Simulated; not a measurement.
GaP: strain energy, fitted

GaP, F-43m, a = 5.505 Å. The program: PBE, PAW, 420 eV, Γ-centred 8×8×6 mesh on 4 atoms, Gaussian smearing 0.02 eV; no spin polarisation. Series: shear of c along a, cell held, atoms relaxed; x is the strain in per cent (engineering shear). The axes a, b, c are those of the computed cell (3.893, 3.893, 5.505 Å), along [1 1 0], [-1 1 0], [0 0 1] of the cell named above. y is the free energy over the unstrained cell, V0 = 20.855 Å³/atom. Symmetry makes y even in x.

```tsv
x (%)	y (meV/atom)
0.0	0.00
1.5	?
3.0	3.78
4.5	8.49
6.0	15.06
9.0	33.73
```

**Question.** Fit y = c2 x² + c4 x⁴ to the other rows, turn c2 into a modulus, and predict the missing energy.

**Answer.** Least squares on the rows shown. y = 0.42003 x² − 4.4696×10⁻⁵ x⁴. In eV per unit strain² c2 is 4.200; this is the shear stiffness (E = ½ C V0 γ²): 2 × 4.200 × 160.2 / (20.855) = 65 GPa. At x = 1.5 the fit asked for gives 0.94 meV/atom. The run gave 0.94 meV/atom, the same to the digits shown.

Run times: 12 of the runs behind this (inputs of 4 atoms) needed 8.1 to 72 s of wall time each (median 61 s), on one thread of Arm Neoverse V2 or Intel Xeon Platinum 8488C (Sapphire Rapids). The hosts were shared with other jobs. The program was a development build.
